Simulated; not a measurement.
input.yaml

```yaml
crystal:
  lattice:
    - [3.0162407258, -0.02379097, 0.0]
    - [-1.5287239473, 2.6558624325, 0.0]
    - [0.0, 0.0, 2.9703657442]
  atoms:
    - { symbol: Mo, position: [0.0118648513, 0.0066773292, 0.0] }
    - { symbol: C, position: [0.3214684787, 0.6599893408, 0.5] }
basis:
  ecutwfc: 420
kpoints:
  mp_grid: { grid: [14, 14, 12] }
hamiltonian:
  xc: pbesol
scf:
  occupations: { method: gaussian, width: 0.1 }
output:
  forces: true
  stress: true
  eigenvalues: true
  populations: true
```

Launched with
```bash
dft run input.yaml --threads 1 --pin off --max-ram 1331MiB --backend cpu --events-out ev --progress --plain --runs-dir out
```

The calculation used DFT PBEsol, scalar-relativistic, plane waves, PAW.

From the run's log, abridged:

```
Pseudopotentials: kind: paw
Pseudopotential: Mo, paw, valence charge 14, recommended cutoff 420 eV (normal)
Pseudopotential: C, paw, valence charge 4, recommended cutoff 420 eV (normal)
Functional definition: PBEsol
Crystal: 2 atoms, lattice volume = 23.687 Å³
Basis set: ecut = 420 eV, 435 PW (Γ), exchange–correlation on 48×48×40 points (8 copies of the dense FFT grid, shifted against one another)
Bands: 13, of which v1, the nominal top of the filled ones, is band 9 counted from 1 (8 counted from 0)
Symmetry: 2 space group operations
Space group: Pm (ITA 6), of the structure as read, at distance tolerance 2.9e-5 Å
k-points: 700 of 2352 (time reversal used)
Initial density: superposition of atomic densities (neutral atoms: chi_scale 0, normalization atom), corrected by the library's trained network
Initial wavefunctions: pseudopotential atomic-orbital guess
Functional: x = pbesol(κ = 0.804, μ = 0.12345679), c = pbesol(β = 0.046)
SCF iter   1: F=—  HF=-5144.068198 eV  |F-HF|=—  |Δ(HF+E_count)|=         —  Δρ=1.27e-2  dr2=2.73e-2  ethr=1.77e-3  ⟨swp⟩=5.2  Hψ=45409  notcnv=0
SCF iter   2: F=—  HF=-5144.066164 eV  |F-HF|=—  |Δ(HF+E_count)|=   2.03e-3  Δρ=7.79e-3  dr2=1.22e-2  ethr=1.52e-4  ⟨swp⟩=1.0  Hψ=14700  notcnv=0
SCF iter   3: F=—  HF=-5144.064275 eV  |F-HF|=—  |Δ(HF+E_count)|=   1.89e-3  Δρ=7.60e-4  dr2=8.80e-5  ethr=6.79e-5  ⟨swp⟩=2.2  Hψ=11436  notcnv=0
SCF iter   4: F=—  HF=-5144.064268 eV  |F-HF|=—  |Δ(HF+E_count)|=   7.03e-6  Δρ=1.93e-4  dr2=5.71e-6  ethr=4.89e-7  ⟨swp⟩=2.0  Hψ=15402  notcnv=0
SCF iter   5: F=—  HF=-5144.064270 eV  |F-HF|=—  |Δ(HF+E_count)|=   1.83e-6  Δρ=2.99e-5  dr2=1.81e-7  ethr=3.17e-8  ⟨swp⟩=1.9  Hψ=14771  notcnv=0
SCF iter   6: F=-5144.064270 eV  HF=-5144.064270 eV  |F-HF|=4.07e-9  |Δ(HF+E_count)|=   6.34e-9  Δρ=6.22e-6  dr2=6.33e-9  ethr=5.56e-10  ⟨swp⟩=5.0  Hψ=37638  notcnv=0
SCF 1 converged in 6 iterations: F = -5144.064270 eV  dr2 = 6.33e-9
SCF converged after 6 iterations
Free energy (F): -5144.064270 eV
Harris-Foulkes:  -5144.064270 eV  (|F-HF|=4.07e-9)
Internal energy: -5144.062021 eV  (E = F + TS)
E sigma→0 (E₀):  -5144.063145 eV
Entropy (-TS):   -0.002249 eV (-1.125 meV/atom)
Fermi energy:    16.176543 eV
--- Per-component energies (eV) ---
  E_band       = -84.702569
  E_kinetic    = 519.492788
  E_local      = -958.316887  (includes V_loc(G=0)·N_el)
  E_nonlocal   = 168.526864
  E_hartree    = 309.751279
  E_xc         = -227.653203
  E_vxc        = -284.599542  (∫ρ·V_xc dr)
  E_paw        = -3237.209510  (= ΣΔE_a)
  E_vpaw       = -149.306261  (= ΣTr[D̂ρ^β])
  E_aug_tail   = 0.000051  (compensation charges beyond the density's cutoff)
  E_ewald      = -1718.883802
  E_core_change = 0.230400  (= ΣΔE_core)
  E_smearing   = -0.002249  (= −TS)
--- Forces (eV/Å), atoms counted from 1 ---
  atom   1  Mo    -0.41334021    -0.28082442     0.00000000
  atom   2  C      0.41330536     0.28079397     0.00000000
--- Stress (GPa, compression-positive) ---
      -35.787985       2.411508       0.000000
        2.411508     -39.519863       0.000000
        0.000000       0.000000     -48.718397
  P = ⅓ Tr σ = -41.3421 GPa (-413.421 kbar)
--- Band table (eV; the first three rows and the last of 700) ---
  k-point 0: bands = ["-44.9089", "-18.7682", "-18.7006", "-18.6732", "3.7916", "12.8682", "13.4932", "13.6382", "16.5725", "18.0011", "18.1523", "20.5262", "21.0217"]
  k-point 1: bands = ["-44.9060", "-18.8027", "-18.6976", "-18.6703", "3.9174", "12.7927", "13.5469", "13.7026", "16.5241", "17.6433", "17.8919", "20.7601", "21.0788"]
  k-point 2: bands = ["-44.8979", "-18.8960", "-18.6892", "-18.6625", "4.2802", "12.4630", "13.6974", "13.8903", "16.5789", "16.9280", "17.3068", "21.0609", "21.0843"]
  k-point 699: bands = ["-44.8018", "-19.1669", "-19.1492", "-18.7563", "6.1005", "11.1491", "12.7615", "12.8825", "16.5298", "18.8622", "19.4670", "21.0476", "23.0885"]
--- Löwdin populations: 2 sites ---
  site symbol q [e]
     0     Mo     13.3397
     1      C      4.5915
  spilling = 0.003827 (of n_electrons = 18.000000)
```

The run converged.

Time and hardware: the PBEsol single point behind this (2 atoms in its input) took 44 s (wall time) on one thread (processor not recorded). The program was a development build.
